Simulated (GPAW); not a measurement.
## MnAu and the effect of the starting magnetic order

```xyz
4
Lattice="6.3774 0.0000 0.0000 0.0000 3.1887 0.0000 0.0000 0.0000 3.3099" Properties=species:S:1:pos:R:3 pbc="T T T"
Au    0.0000    0.0000    0.0000
Au    3.1887    0.0000    0.0000
Mn    1.5944    1.5944    1.6549
Mn    4.7831    1.5944    1.6549
```

The cell comes from a database or a generator and needn't be the stable form of this composition.

Kept alike: task single point; functional PBEsol; k mesh 3 × 6 × 6; occupations fermi-dirac, width 0.05 eV. Program: GPAW, PAW data sets generated for this functional, cutoff 600 eV. The mesh is that of the run's cell of 4 atoms. No spin-orbit coupling.

| starting magnetic order | largest site moment (μB) | moment of the cell (μB) | free energy over the lowest row (meV/atom) |
| --- | --- | --- | --- |
| afm | 3.82 | 0.00 | 0.00 |
| afm larger moments | 3.82 | 0.00 | 0.00 |
| fm | 3.80 | 8.23 | 58.80 |
| fm larger moments | 3.80 | 8.23 | 58.80 |
| nm | 0.00 | 0.00 | 833.71 |

For a metal such a mesh leaves the last digits unconverged. Moments of the cell are magnitudes, and a label names the start alone. The runs hold the magnetic state that their start led to, which needn't be the lowest. The row without spin has no moments by construction. Site moments count inside each atom's sphere or projector.

Task: What does the starting magnetic order change here?

Result: The largest site moment runs from 0.00 (nm) to 3.82 μB (afm; afm larger moments). The moment of the cell runs from 0.00 (afm; afm larger moments; nm) to 8.23 μB (fm; fm larger moments). The free energy is lowest at afm; afm larger moments, and 833.71 meV an atom higher at nm. Starts that end at one energy have found one state: afm; afm larger moments | fm; fm larger moments.

Run times: 5 timed runs behind this (PBEsol single point; inputs of 4 atoms) took 44 to 85 s of wall time each (median 77 s), on one thread of Intel Xeon 6975P-C (Granite Rapids). The hosts were shared with other jobs.
